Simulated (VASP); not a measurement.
Crystal: FePbO3.

```xyz
5
Lattice="3.9475 0.0000 0.0000 0.0000 3.9475 0.0000 0.0000 0.0000 3.9475" Properties=species:S:1:pos:R:3 pbc="T T T"
Pb    0.0000    0.0000    0.0000
Fe    1.9738    1.9738    1.9738
O     0.0000    1.9738    1.9738
O     1.9738    0.0000    1.9738
O     1.9738    1.9738    0.0000
```

Measurements of this composition are mostly on another form, of space group No. 63.

```yaml
Program: VASP 6.6.1
Task: relaxation of cell and atoms
Functional: LDA
Potentials_or_basis: VASP PAW LDA potentials, release 64 (Pb_d, Fe, O)
Cutoff: 600 eV
k_mesh: 5 × 5 × 5
Occupations: fermi-dirac, width 0.05 eV
Spin: collinear spin, ferromagnetic start
Starting_moments: "[0.0, 3.0, 0.0, 0.0, 0.0] μB"
```

At the start: pressure -19.2 GPa; volume 12.30 Å³/atom.

Q: How do energy, volume and symmetry change on relaxing?

A: Over 16 steps the energy falls by 117.0 meV/atom and the volume is 10.67 Å³/atom (-13.3 %); space group Pm-3m (No. 221, to 0.05 Å); moment 2.76 μB per cell.

Step by step:
```
step  energy change (eV)  largest force (eV/Å)  pressure (GPa)  volume (Å³)
   1              0.0000                0.0000          -19.18        61.51
   2             -0.3834                0.0000           17.54        49.32
   3             -0.5850                0.0000            0.36        53.23
   4             -0.5850                0.0000           -0.23        53.39
   5             -0.5850                0.0000           -0.25        53.39
   6             -0.5850                0.0000           -0.19        53.38
   7             -0.5850                0.0000           -0.17        53.38
   8             -0.5850                0.0000           -0.22        53.38
   9             -0.5850                0.0000           -0.22        53.38
  10             -0.5850                0.0000           -0.23        53.38
  11             -0.5850                0.0000           -0.22        53.38
  12             -0.5850                0.0000           -0.22        53.38
  13             -0.5850                0.0000           -0.19        53.38
  14             -0.5850                0.0000           -0.20        53.37
  15             -0.5850                0.0000           -0.18        53.36
  16             -0.5850                0.0000           -0.11        53.34
```

Final structure:
```xyz
5
Lattice="3.7644 0.0000 0.0000 0.0000 3.7644 0.0000 0.0000 0.0000 3.7644" Properties=species:S:1:pos:R:3 pbc="T T T"
Pb    0.0000    0.0000    0.0000
Fe    1.8822    1.8822    1.8822
O     0.0000    1.8822    1.8822
O     1.8822    0.0000    1.8822
O     1.8822    1.8822    0.0000
```

Caveat: a cell with one magnetic atom can't hold antiferromagnetic order, which such compounds often take.

Time and hardware: the LDA cell relaxation behind this (5 atoms in its input) took 3.3 min on one MPI rank of Intel Xeon Platinum 8259CL (Skylake/Cascade Lake). The command was `mpirun -np 1 vasp_std > vasp.out`. The host was shared with other jobs.
